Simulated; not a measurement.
## Strain and the gap of CsGeBr₃ (R3m)

A 5-atom cell of CsGeBr₃ (R3m) from a materials database, relaxed with r2SCAN. The symmetry is R3m (No. 160, trigonal); conventional cell a = 7.958 Å, c = 10.176 Å, 37.20 Å³ an atom. Cs is surrounded by 12 Br at 3.98–4.14 Å; Ge is surrounded by 6 Br at 2.53–3.20 Å; Br is surrounded by 2 Ge at 2.53–3.20 Å and 4 Cs at 3.98–4.14 Å.

The axes x, y and z are those of this cell:
```yaml
crystal:
  lattice:
    - [3.97889, 2.29721, 3.39195]
    - [-3.97889, 2.29721, 3.39195]
    - [0.00000, -4.59442, 3.39195]
  atoms:
    - { symbol: Cs, position: [0.00110, 0.00110, 0.00110] }
    - { symbol: Ge, position: [0.47481, 0.47481, 0.47481] }
    - { symbol: Br, position: [0.03183, 0.50513, 0.50513] }
    - { symbol: Br, position: [0.50513, 0.50513, 0.03183] }
    - { symbol: Br, position: [0.50513, 0.03183, 0.50513] }
```

Unstrained: PBE gives a direct gap of 1.370 eV at T. The r2SCAN gap is direct at T: 1.664 eV. HSE06 gives a direct gap of 2.002 eV at T. Meshes: PBE 4×4×4, r2SCAN 4×4×4, HSE06 4×4×4. Strains are changes of length per length. After each strain the atoms were relaxed again with r2SCAN in this cell and within any symmetry left, so distortions that break it or need a larger cell weren't tested; points keep the names that they have in the unstrained zone. No spin polarisation and no zero-point or thermal motion.

Changes of the least gap in eV (an overlap counts as a negative gap):
```json
{"strain": "uniaxial -1.35 % along z", "volume change (%)": "-1.4", "space group": "R3m", "PBE": "-0.077", "r2SCAN": "-0.082", "HSE06": "-0.086", "energy rise, r2SCAN (meV/atom)": "0.3"}
{"strain": "epitaxial +3.83 % in the xy plane, free normal strain -4.22 %", "volume change (%)": "+3.3", "space group": "R3m", "PBE": "+0.287", "r2SCAN": "+0.308", "HSE06": "+0.328", "energy rise, r2SCAN (meV/atom)": "4.9"}
{"strain": "isotropic -2.59 % on every length", "volume change (%)": "-7.6", "space group": "R3m", "PBE": "-0.448", "r2SCAN": "-0.493", "HSE06": "-0.518", "energy rise, r2SCAN (meV/atom)": "9.4"}
```

Uniaxial -1.35 % along z, other directions held. HSE06: the gap goes from 2.002 to 1.916 eV (-0.086 eV). Stress change with r2SCAN, compression positive: xx +0.11, yy +0.11, zz +0.22 GPa.

Epitaxial +3.83 % in the xy plane, free normal strain -4.22 %. HSE06: the gap goes from 2.002 to 2.330 eV (+0.328 eV). Stress change with r2SCAN, compression positive: xx -0.48, yy -0.48, zz +0.04 GPa.

Isotropic -2.59 % on every length. HSE06: the gap goes from 2.002 to 1.484 eV (-0.518 eV). Stress change with r2SCAN, compression positive: xx +1.24, yy +1.24, zz +1.07 GPa. For HSE06, dE_g/d ln V = 6.6 eV over this step.

Spin-orbit coupling is left out.

The meshes of the hybrids are coarse, so their gaps aren't converged to the digits shown.

Wall time of the runs with 5 atoms in the input: PBE single point (4 runs), 4 to 4.9 s each; r2SCAN single point (4 runs), 9 to 11 s each; HSE06 single point (4 runs), 3.4 to 5.2 min each. They ran on 4 threads of AMD EPYC 7R43 (Zen 3). Launch command: `dft run input.yaml --threads 4 --pin off --max-ram 4608MiB --backend cpu --events-out ev --progress --plain --runs-dir out`. The times give a sense of scale, and aren't a controlled comparison. The hosts were shared, so the times are rough. The program was a development build.
